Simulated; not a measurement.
Step by step: ZrZn, atoms shaken at random, then relaxed with the cell

The calculation used an electronic-structure code, DFT, r2SCAN, all-electron LAPW, scalar-relativistic.

Command: `dft run input.yaml --threads 1 --pin off --max-ram 2048MiB --backend cpu --events-out ev --progress --plain --runs-dir out` The run took 5.1 min on 1 thread of Arm Neoverse V1, on a shared host.

```yaml
crystal:
  lattice:
    - [3.336, 0.0, 0.0]
    - [0.0, 3.336, 0.0]
    - [0.0, 0.0, 3.336]
  atoms:
    - { symbol: Zr, position: [0.50954022, 0.51645906, 0.52765272] }
    - { symbol: Zn, position: [-0.03306223, 0.00662536, 0.00112843] }
kpoints:
  mp_grid: { grid: [7, 7, 7] }
scf:
  occupations: { method: fermi_dirac, width: 0.05 }
hamiltonian:
  xc: r2scan
  pseudopotentials: { kind: all_electron, lapw: { basis_error: 0.001 } }
output:
  forces: true
  stress: true
relax:
  f_tol: 0.01
  max_steps: 80
  cell: {}
```

The geometry is COD entry 1540230, unchecked; take it as a test cell. The listed cell was then made from it by scaling, straining or moving an atom.

Each frame lists the cell vectors (Å), then Cartesian positions (Å) and forces (eV/Å). Free energies count from the first step, -146824.2909 eV.

The walk took 5 evaluations in all; steps that aren't listed are left out.

Step 1: E = 0.0 meV, P = -0.42 GPa

```
cell 3.3360 0.0000 0.0000 0.0000 3.3360 0.0000 0.0000 0.0000 3.3360
Zr    1.6998    1.7229    1.7602    -0.616  -0.145  -0.389
Zn   -0.1103    0.0221    0.0038     0.616   0.145   0.389
```

Step 2: E = +8.3 meV, P = 6.07 GPa, step rejected

```
cell 3.2681 -0.0163 -0.0446 -0.0163 3.2798 -0.0098 -0.0446 -0.0098 3.2762
Zr    1.5157    1.6552    1.6311     0.539   0.129   0.338
Zn    0.0094    0.0475    0.0749    -0.539  -0.129  -0.338
```

Step 3: E = -61.4 meV, P = -0.35 GPa

```
cell 3.3231 -0.0008 -0.0031 -0.0008 3.3298 -0.0003 -0.0031 -0.0003 3.3275
Zr    1.6318    1.7074    1.7203    -0.099  -0.040  -0.090
Zn   -0.0505    0.0338    0.0376     0.099   0.040   0.090
```

(1) How does the relaxation end?

Answers

(1) It converges, with a = 3.321 Å, b = 3.325 Å, c = 3.323 Å, α = 90.00°, β = 90.01°, γ = 90.00° for the cell as listed; within 0.05 Å it has space group Pm-3m; smaller departures are within what the tolerances leave open. The last solve (on a basis chosen afresh for the final cell, so its energy is not quite comparable) gives E = -63.8 meV, P = 0.00 GPa:
```
cell 3.3210 -0.0001 -0.0003 -0.0001 3.3248 0.0000 -0.0003 0.0000 3.3235
Zr    1.6215    1.7008    1.7096    -0.002  -0.001  -0.002
Zn   -0.0393    0.0383    0.0476     0.002   0.001   0.002
```
